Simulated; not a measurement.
Starting structure of a cell relaxation (symmetry kept):

```yaml
crystal:
  lattice:
    - [3.31000, 0.00000, 0.00000]
    - [0.00000, 3.31000, 0.00000]
    - [0.00000, 0.00000, 3.31000]
  atoms:
    - { symbol: Zr, position: [0.50000, 0.50000, 0.50000] }
    - { symbol: Pt, position: [0.00000, 0.00000, 0.00000] }
```

All numbers below come from an electronic-structure code, DFT PBE, scalar-relativistic, plane waves, PAW.

Plane waves to 420 eV, a k mesh through Γ of 12×12×12 on the computed 2-atom cell and Gaussian smearing (0.10 eV); no spin polarisation.

Question: What does it relax to?

Answer: The volume increases by 0.75 Å³/atom to 18.88 Å³/atom, and the energy falls by 16.3 meV/atom. Final structure:
```xyz
2
Lattice="3.3548 0.0000 0.0000 0.0000 3.3548 0.0000 0.0000 0.0000 3.3548" Properties=species:S:1:pos:R:3 pbc="T T T"
Zr    1.6774    1.6774    1.6774
Pt    0.0000    0.0000    0.0000
```

Course of the relaxation (steps run on the plane waves of an earlier cell, and the basis is chosen afresh near the end, so energy and pressure can step there; trial steps that raised the energy were taken back; energies are free energies):

```
step E − E_final (meV/atom) P (GPa) V (Å³/atom)
   1                    16.3     7.29        18.13
   2                    95.9   -13.61        20.92
   3                     0.8    -1.20        19.01
   4                     0.2    -0.02        18.88
   5                     0.0    -0.03        18.88
```

Spin–orbit coupling is left out, which can shift energies with elements as heavy as these.

A run of the PBE cell relaxation behind this (2 atoms in its input) took 8.2 s (wall time) on 2 threads of Arm Neoverse V2. Launch command: `dft run input.yaml --threads 2 --pin off --max-ram 5120MiB --backend cpu --events-out ev --progress --plain --runs-dir out`. The host was shared, so the time is rough. The program was a development build.
